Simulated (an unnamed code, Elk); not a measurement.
## unnamed-code LAPW against Elk on MgSe

```
CELL_PARAMETERS angstrom
4.22147 0.00000 0.00000
-2.11073 3.65590 0.00000
0.00000 0.00000 6.81672
ATOMIC_POSITIONS crystal
Mg 0.66667 0.33333 0.49831
Mg 0.33333 0.66667 0.99831
Se 0.66667 0.33333 0.87669
Se 0.33333 0.66667 0.37669
```

Atoms are numbered in the order listed.

Structure from Materials Project entry mp-1018040 (possibly hypothetical), not relaxed further.

Levels of theory: DFT, PBE, all-electron LAPW, scalar-relativistic (unnamed code); DFT, PBE, all-electron APW+lo, Dirac cores, scalar-relativistic bands (Elk 11.2.3 with local patches).

For LAPW: a Γ-centred 7×7×4 k mesh, Fermi–Dirac smearing of 0.01 eV, basis error target 0.5 meV/atom, no spin polarisation. Elk uses a Γ-centred 8×8×4 k mesh, Fermi–Dirac smearing of 0.0272 eV, R·Kmax = 8 on the mean sphere radius, lmax = 10; local orbitals for empty d or f shells were added to the species files.

Levels are in eV from the valence-band top of each run, named by the unnamed code's filling and matched by band index.

Task: Give the gap or its absence and band levels at some symmetry points as each program finds them.

Result: Gap: 2.66 eV, direct at Γ.
```json
{"quantity": "band gap (eV)", "unnamed code": "2.661", "Elk": "2.667", "difference": "+0.006"}
{"quantity": "third level below zero at A (0.000, 0.000, 0.500)", "unnamed code": "-0.288", "Elk": "-0.288", "difference": "0.000"}
{"quantity": "lowest empty level at A (0.000, 0.000, 0.500)", "unnamed code": "4.180", "Elk": "4.185", "difference": "+0.005"}
{"quantity": "third empty level at A (0.000, 0.000, 0.500)", "unnamed code": "6.983", "Elk": "6.989", "difference": "+0.006"}
{"quantity": "third level below zero at Γ (0.000, 0.000, 0.000)", "unnamed code": "-0.061", "Elk": "-0.061", "difference": "0.000"}
{"quantity": "lowest empty level at Γ (0.000, 0.000, 0.000)", "unnamed code": "2.661", "Elk": "2.667", "difference": "+0.006"}
{"quantity": "third empty level at Γ (0.000, 0.000, 0.000)", "unnamed code": "6.811", "Elk": "6.815", "difference": "+0.004"}
{"quantity": "third level below zero at K (0.333, 0.333, 0.000)", "unnamed code": "-1.365", "Elk": "-1.363", "difference": "+0.002"}
{"quantity": "highest filled level at K (0.333, 0.333, 0.000)", "unnamed code": "-1.348", "Elk": "-1.347", "difference": "+0.001"}
{"quantity": "lowest empty level at K (0.333, 0.333, 0.000)", "unnamed code": "4.393", "Elk": "4.400", "difference": "+0.007"}
{"quantity": "third empty level at K (0.333, 0.333, 0.000)", "unnamed code": "6.858", "Elk": "6.859", "difference": "+0.001"}
```

Task: How closely do the listed levels (all under 8 eV) agree, and where least?

Result: On average within 3 meV; the largest difference is 7 meV, for the lowest empty level at K (0.333, 0.333, 0.000). Mesh, smearing or basis can differ between the runs, so the differences give a measure of numerical error and don't rank the programs.

Wall time with 4 atoms in the input: unnamed code, 73 s on one thread of Arm Neoverse V1. Time covers all that its run computed. The hosts were shared, and the unnamed code was a development build.
